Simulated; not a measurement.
Structure: zincblende AlAs, at its r2SCAN minimum. It is cubic, F-43m (No. 216); conventional cell a = 5.678 Å, 22.88 Å³ an atom. Al has 4 As at 2.46 Å; As has 4 Al at 2.46 Å.

```cif
data_structure
_symmetry_space_group_name_H-M 'F-43m'
_symmetry_Int_Tables_number 216
_cell_length_a 5.6778
_cell_length_b 5.6778
_cell_length_c 5.6778
_cell_angle_alpha 90.000
_cell_angle_beta 90.000
_cell_angle_gamma 90.000
_cell_volume 183.04
loop_
_atom_site_label
_atom_site_type_symbol
_atom_site_symmetry_multiplicity
_atom_site_Wyckoff_symbol
_atom_site_fract_x
_atom_site_fract_y
_atom_site_fract_z
_atom_site_occupancy
Al1 Al 4 a 0.00000 0.00000 0.00000 1
As1 As 4 d 0.25000 0.25000 0.75000 1
```

The questions ask for values computed with an electronic-structure code on this geometry. The values are computed, non-magnetic.

Given (8×8×8 mesh): The r2SCAN gap is indirect, 1.81 eV (Γ to X), below the direct gap of 2.63 eV at Γ.

(1) Estimate the gap with PBE on 8×8×8.

(2) How does the gap change from r2SCAN to PBE+SOC (8×8×8)?

(3) What does HSE06 give for the gap (6×6×6 mesh)?

(4) Estimate the gap with PBE0 on 6×6×6.

(5) Going by these computed values, what does each step up buy?

(6) How do these values compare with experiment?

Answers

(1) With PBE the valence top lies at Γ and the conduction bottom at X, 1.46 eV higher; the smallest vertical gap, at Γ, is 1.98 eV. The gap differs by -0.35 eV from r2SCAN's.

(2) The PBE+SOC gap is indirect, 1.36 eV (Γ to X), below the direct gap of 1.89 eV at Γ. Spin-orbit coupling itself accounts for -0.10 eV. The gap differs by -0.45 eV from r2SCAN's.

(3) HSE06 gives an indirect gap of 2.09 eV, from Γ to X; the least direct gap is 2.88 eV at Γ. The gap differs by +0.28 eV from r2SCAN's.

(4) With PBE0 the valence top lies at Γ and the conduction bottom at X, 2.75 eV higher; the smallest vertical gap, at Γ, is 3.51 eV. The gap differs by +0.94 eV from r2SCAN's.

(5) r2SCAN covers 56 % of the step from PBE to HSE06, while HSE06 needs about 18 times r2SCAN's cost (on a coarser mesh). For gaps to 0.1 eV, spin-orbit coupling (up to 0.10 eV here) is at the margin. All these functionals give a gap of the same kind, indirect.

(6)
Set against measured values:
- Direct gap, measured 3.018 eV: r2SCAN 2.63 (-0.39), PBE 1.98 (-1.04), PBE+SOC 1.89 (-1.13), HSE06 2.88 (-0.14), PBE0 3.51 (+0.49) eV. Source: 3.018 eV (lowest direct gap at Gamma; 300 K; literature value quoted in the paper's theory part as model input; room temperature, no uncertainty given; direct gap, not the fundamental indirect gap; quoted in “Simultaneous Measurement of Mid-Infrared Refractive Indices in Thin-Film Heterostructures: Methodology and Results for GaAs/AlGaAs”, 2023, arxiv:2301.08293).
Measured gaps include zero-point and thermal shifts, optical ones also the exciton binding, and spin-orbit coupling, which only the levels marked +SOC hold. Reports marked as nanostructured, strained, doped, implanted or mixed samples, and transport gaps, were set aside.

The meshes of the hybrids are coarse, so their gaps aren't converged to the digits shown.

Run times: 7 timed runs behind this (inputs of 2 atoms) took 1.6 to 42 s of wall time each (median 4.9 s), on 2 threads (processor not recorded). For example: PBE band structure, 1.6 s; r2SCAN single point, 2.4 s; PBE relaxation, 4.9 s; r2SCAN relaxation, 6.8 s; PBE0 single point, 41 s; HSE06 single point, 42 s. Each time covers all that its run computed. The program was a development build.
